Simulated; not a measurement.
# Band structure of LiPt$_{2}$

```
Li Pt
1.0
     0.00000    3.80000    3.80000
     3.80000    0.00000    3.80000
     3.80000    3.80000    0.00000
Li Pt
2 4
Direct
  0.50000 0.50000 0.50000
  0.75000 0.75000 0.75000
  0.12500 0.12500 0.12500
  0.62500 0.12500 0.12500
  0.12500 0.12500 0.62500
  0.12500 0.62500 0.12500
```

Atoms are numbered in the order listed.

The conventional cell has a = 7.600 Å, b = 7.600 Å, c = 7.600 Å, α = 90.00°, β = 90.00°, γ = 90.00°. Li (atom 1) has 12 Pt at 3.15 Å and 4 Li at 3.29 Å as nearest neighbours. Around Pt (atom 3) lie 6 Pt at 2.69 Å.

The geometry is COD entry 4123950, unchecked; take it as a test cell.

No spin–orbit coupling, which matters for the heavy atoms here.

The calculation used an electronic-structure code, DFT, PBE, all-electron LAPW, scalar-relativistic.

Settings: a Γ-centred 7×7×7 k mesh, Fermi–Dirac smearing of 0.05 eV, basis error target 1 meV/atom, no spin polarisation.

Points in fractions of the reciprocal vectors of this cell: Γ (0, 0, 0), X (0.5, 0, 0.5), U (0.625, 0.25, 0.625), K (0.375, 0.375, 0.75), L (0.5, 0.5, 0.5), W (0.5, 0.25, 0.75). The path joins them by straight lines in the order Γ–X–U–K–Γ–L–W–X; legs that retrace an earlier one aren't tabulated. Energies are in eV from the Fermi level.

(1) Metal or insulator at this level of theory?

(2) Tabulate bands 84 to 90, counted from the lowest band of the run, along the path.

Results:

(1) No gap opens: metallic or semimetallic.

(2) 
```
k (1/Å)  point  band 84  band 85  band 86  band 87  band 88  band 89  band 90
   0.00      Γ    -0.51     1.44     1.44     1.44     1.53     2.08     2.08
   0.21           -0.52     0.75     0.75     0.99     1.05     2.23     2.45
   0.41           -0.55    -0.16    -0.16    -0.16     0.13     2.44     2.69
   0.62           -1.32    -0.66    -0.66    -0.58    -0.45     2.53     2.75
   0.83      X    -1.75    -0.79    -0.79    -0.57    -0.57     2.59     2.59
   0.90           -1.71    -0.79    -0.78    -0.57    -0.55     2.12     2.59
   0.97           -1.63    -0.80    -0.78    -0.56    -0.50     1.59     2.60
   1.05           -1.52    -0.84    -0.78    -0.55    -0.40     1.13     2.61
   1.12      U    -1.37    -0.92    -0.78    -0.53    -0.27     0.77     2.62
   1.25           -1.29    -0.92    -0.78    -0.47    -0.08     0.71     1.93
   1.37           -1.29    -0.92    -0.77    -0.44     0.09     0.84     1.41
   1.50           -1.29    -0.92    -0.78    -0.47    -0.08     0.71     1.93
   1.63      K    -1.37    -0.92    -0.78    -0.53    -0.27     0.77     2.62
   1.84           -0.87    -0.77    -0.72    -0.30     0.26     0.58     2.68
   2.06           -0.74    -0.71     0.23     0.26     0.85     1.00     2.71
   2.28           -0.61     0.30     0.88     1.07     1.29     1.65     2.50
   2.50      Γ    -0.51     1.44     1.44     1.44     1.53     2.08     2.08
   2.68           -0.59     0.83     0.83     0.92     1.44     1.96     2.56
   2.86           -0.65    -0.55     0.00     0.00     1.44     2.08     2.93
   3.04           -0.73    -0.73    -0.47    -0.47     1.44     2.17     2.96
   3.22      L    -0.79    -0.75    -0.54    -0.54     1.44     2.20     2.93
   3.36           -0.81    -0.77    -0.59    -0.54     1.11     1.75     2.60
   3.51           -0.89    -0.87    -0.66    -0.52     0.40     1.15     1.99
   3.66           -1.29    -0.92    -0.77    -0.44     0.09     0.84     1.41
   3.80      W    -1.35    -0.83    -0.83    -0.18    -0.18     0.98     0.98
   3.91           -1.41    -0.82    -0.82    -0.29    -0.29     1.18     1.18
   4.01           -1.58    -0.80    -0.80    -0.46    -0.46     1.61     1.61
   4.11           -1.71    -0.79    -0.79    -0.55    -0.55     2.12     2.12
   4.22      X    -1.75    -0.79    -0.79    -0.57    -0.57     2.59     2.59
```

The run behind this (6 atoms in its input) took 2.3 min (wall time) on 2 threads (processor not recorded). The program was a development build.
